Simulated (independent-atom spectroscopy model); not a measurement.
Simulated ion backscattering from a thin film (Rutherford cross sections with L'Ecuyer screening, mean atomic weights, no energy loss or resonances); ideal resolution, and atoms about as light as the ion give no peak. Conditions: 2 MeV ⁴He ions, scattering angle 150°.

**Question.** Which composition gives this spectrum?

```csv
energy (keV),relative intensity
770,0.96
1787,100.0
```

In this model the signal per atom, relative to the largest, is 0.0191 for the peak at 770, 1.00 for the peak at 1787.

A. CsO
B. Cs₂O
C. Cs₃O
D. Cs₂O₃

**Answer.** B. Assignments: 770 O, 1787 Cs. Intensity over signal per atom gives O 0.96/0.0191 ≈ 50, Cs 100.0/1.00 ≈ 100, in the ratio 1 : 2.
